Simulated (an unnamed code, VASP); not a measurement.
Two plane-wave programs on Ni3Ge

```
Ni Ge
1.0
     3.53033    0.00000    0.00000
     0.00000    3.53033    0.00000
     0.00000    0.00000    3.53033
Ni Ge
3 1
Cartesian
  1.7652 0.0000 1.7652
  0.0000 1.7652 1.7652
  1.7652 1.7652 0.0000
  0.0000 0.0000 0.0000
```

The cell comes from a database or a generator and needn't be the stable form of this composition.

Alike in both runs: task relaxation of cell and atoms; functional PBE; k mesh 6 × 6 × 6; occupations gaussian, width 0.1 eV; no spin polarisation.

|  | VASP | unnamed code |
| --- | --- | --- |
| version | VASP 6.6.1 | unnamed code |
| potentials or method | VASP PAW PBE potentials, release 64 (Ni, Ge_d) | scalar-relativistic, plane waves, PAW |
| plane-wave cutoff (eV) | 600 | 420 |
| valence electrons in the cell | 44 | 68 |

The unnamed code gave:

| Quantity | Value |
| --- | --- |
| gap on the k mesh at the Fermi level, each at its own relaxed structure (eV) | none |
| relaxed volume (Å³/atom) | 11.44 |
| relaxed cell length with the largest relative difference (Å) | 3.577 |
| energy change over the relaxation (meV/atom) | -12 |

Q: Estimate VASP's values.

A: gap on the k mesh at the Fermi level, each at its own relaxed structure (eV): none; relaxed volume (Å³/atom): 11.47; relaxed cell length with the largest relative difference (Å): 3.580; energy change over the relaxation (meV/atom): -12.

A gap of «none» marks a metal or a gap that the smearing closes. The two sets of potentials don't hold the same shells in valence.

Spin polarisation is off, so any magnetic state and its effect on volume and gap are missing.

Time and hardware:

- unnamed code: 12 s of wall time on 1 thread of an Arm Neoverse V1, started by `dft run input.yaml --threads 1 --pin off --max-ram 2560MiB --backend cpu --events-out ev --progress --plain --runs-dir out`.

Each time is that of a single run on a shared host, so it is rough. The unnamed code's time covers its whole relaxation, of 4 steps. The unnamed code was a development build.
